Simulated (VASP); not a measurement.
Write the native input for VASP 6.6.1 that does the following.

```
Task                   : relaxation of cell and atoms
Functional             : PBE
Potentials or basis    : VASP PAW PBE potentials, release 64 (B, As)
Cutoff                 : 520 eV
k mesh                 : 10 × 10 × 10
Occupations            : gaussian, width 0.1 eV
Spin                   : no spin polarisation
Further INCAR settings : ALGO = Normal; EDIFF = 1e-06; IBRION = 2; EDIFFG = -0.01; NSW = 90; ISIF = 3
```

The structure of BAs lies in POSCAR:

```
BAs
1.0
    0.0000000000      2.3885000000      2.3885000000
    2.3885000000      0.0000000000      2.3885000000
    2.3885000000      2.3885000000      0.0000000000
B As
1 1
Direct
    0.0000000000      0.0000000000      0.0000000000
    0.7500000000      0.7500000000      0.7500000000
```

The input as run:

INCAR

```
PREC = Accurate
ENCUT = 520
EDIFF = 1E-6
ISMEAR = 0
SIGMA = 0.1
LREAL = F
LASPH = T
NELM = 120
ALGO = Normal
ISIF = 3
LWAVE = F
LCHARG = F
GGA = PE
IBRION = 2
NSW = 90
EDIFFG = -0.01
```

KPOINTS

```
regular mesh
0
Gamma
  10 10 10
```

Potentials or basis: VASP PAW PBE potentials, release 64 (B, As).

Launch:

```console
$ cat potpaw_PBE.64/B/POTCAR potpaw_PBE.64/As/POTCAR > POTCAR
$ mpirun -np 1 vasp_std > vasp.out
```

It gave:

| Quantity | Value |
| --- | --- |
| Relaxed volume | 13.97 Å³/atom |
| Relaxed cell | a = 3.406 Å, b = 3.406 Å, c = 3.406 Å, α = 60.00°, β = 60.00°, γ = 60.00° |
| Space group after relaxing (to 0.05 Å) | F-43m (No. 216) |
| Energy gained by relaxing | 3.6 meV/atom |
| Ionic steps | 3 |
| Pressure after relaxing | 0.0 GPa |
| Band gap on the k mesh | 1.20 eV, indirect (least direct gap 3.25 eV) |

Run time: 15 s on 1 thread of Intel(R) Xeon(R) Platinum 8488C (Sapphire Rapids), with other jobs on the host, peak memory 0.16 GiB.
